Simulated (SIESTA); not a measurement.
Set up this calculation in SIESTA 5.4.2, as the native input.

```
Task                : band structure
Functional          : PBE
Potentials or basis : PseudoDojo 0.5 standard (PBE files)
Basis               : DZP (energy shift 0.003 Ry; two zetas on semicore shells)
Grid cutoff         : 800 Ry
Energy shift        : 0.003 Ry
k mesh              : 9 × 9 × 1
Occupations         : fermi-dirac, width 0.05 eV
Spin                : no spin polarisation
dipole correction   : yes
```

The system is Cd3Pt4, a slab with vacuum.

```
CELL_PARAMETERS angstrom
2.98546 0.00000 0.00000
0.00000 2.98546 0.00000
0.00000 0.00000 26.53816
ATOMIC_POSITIONS crystal
Pt 0.50000 0.50000 0.28261
Cd 0.00000 0.00000 0.35507
Pt 0.50000 0.50000 0.42754
Cd 0.00000 0.00000 0.50000
Pt 0.50000 0.50000 0.57246
Cd 0.00000 0.00000 0.64493
Pt 0.50000 0.50000 0.71739
```

The input as run:

Cd3Pt4.fdf

```
SystemName                      Cd3Pt4
SystemLabel                     Cd3Pt4
NumberOfSpecies                 2
NumberOfAtoms                   7
%block ChemicalSpeciesLabel
  1  78 Pt
  2  48 Cd
%endblock ChemicalSpeciesLabel

LatticeConstant                 1.0 Ang
%block LatticeVectors
     2.9854558338     0.0000000000     0.0000000000
     0.0000000000     2.9854558338     0.0000000000
     0.0000000000     0.0000000000    26.5381583100
%endblock LatticeVectors
AtomicCoordinatesFormat         Fractional
%block AtomicCoordinatesAndAtomicSpecies
     0.5000000000     0.5000000000     0.2826119248  1  Pt
     0.0000000000     0.0000000000     0.3550746165  2  Cd
     0.5000000000     0.5000000000     0.4275373083  1  Pt
     0.0000000000     0.0000000000     0.5000000000  2  Cd
     0.5000000000     0.5000000000     0.5724626917  1  Pt
     0.0000000000     0.0000000000     0.6449253835  2  Cd
     0.5000000000     0.5000000000     0.7173880752  1  Pt
%endblock AtomicCoordinatesAndAtomicSpecies

%block kgrid.MonkhorstPack
    9   0   0  0.0
    0   9   0  0.0
    0   0   1  0.0
%endblock kgrid.MonkhorstPack
XC.Functional                   GGA
XC.Authors                      PBE
PAO.BasisSize                   DZP
PAO.EnergyShift                 0.003 Ry
Mesh.Cutoff                     800 Ry
OccupationFunction              FD
ElectronicTemperature           0.05 eV
Slab.DipoleCorrection           vacuum
MaxSCFIterations                120
SCF.MustConverge                false
SCF.Mixer.Method                Pulay
SCF.Mixer.Weight                0.25
SCF.Mixer.History               8
SCF.DM.Tolerance                5.0e-05
SCF.H.Tolerance                 1.0e-03 eV
WriteForces                     true
Charge.Mulliken                 end
BandLinesScale                  ReciprocalLatticeVectors
%block BandLines
    1    0.000000   0.000000   0.000000  \Gamma
   11    0.000000   0.500000   0.000000  X
   11    0.500000   0.500000   0.000000  M
   16    0.000000   0.000000   0.000000  \Gamma
    2    0.000000   0.000000   0.500000  Z
   11    0.000000   0.500000   0.500000  R
   11    0.500000   0.500000   0.500000  A
   16    0.000000   0.000000   0.500000  Z
    1    0.000000   0.500000   0.000000  X
    2    0.000000   0.500000   0.500000  R
    1    0.500000   0.500000   0.000000  M
    2    0.500000   0.500000   0.500000  A
%endblock BandLines
%block PAO.Basis
  Pt 5
  n=5 0 2
    2.732 0.000
  n=6 0 2
    7.326 0.000
  n=5 1 2
    3.260 0.000
  n=6 1 1
    7.326
  n=5 2 2
    5.692 0.000
  Cd 5
  n=4 0 2
    2.625 0.000
  n=5 0 2
    7.565 0.000
  n=4 1 2
    2.973 0.000
  n=5 1 1
    7.565
  n=4 2 2
    4.575 0.000
%endblock PAO.Basis
```

Potentials or basis: PseudoDojo 0.5 standard (PBE files), DZP (energy shift 0.003 Ry; two zetas on semicore shells).

The run is started by

```console
$ siesta Cd3Pt4.fdf > Cd3Pt4.out 2>&1
```

It gave:

The largest force is 0.431 eV/Å and the band gap on the k mesh is none (metal or under the smearing width).

Caveat: spin-orbit coupling is left out, which moves the levels of the heavy elements; the basis of atomic orbitals isn't converged, which shifts pressures, moduli and gaps.

Run time: 2.1 min on 1 thread of Arm Neoverse V2 (shared host), peak memory 0.64 GiB.
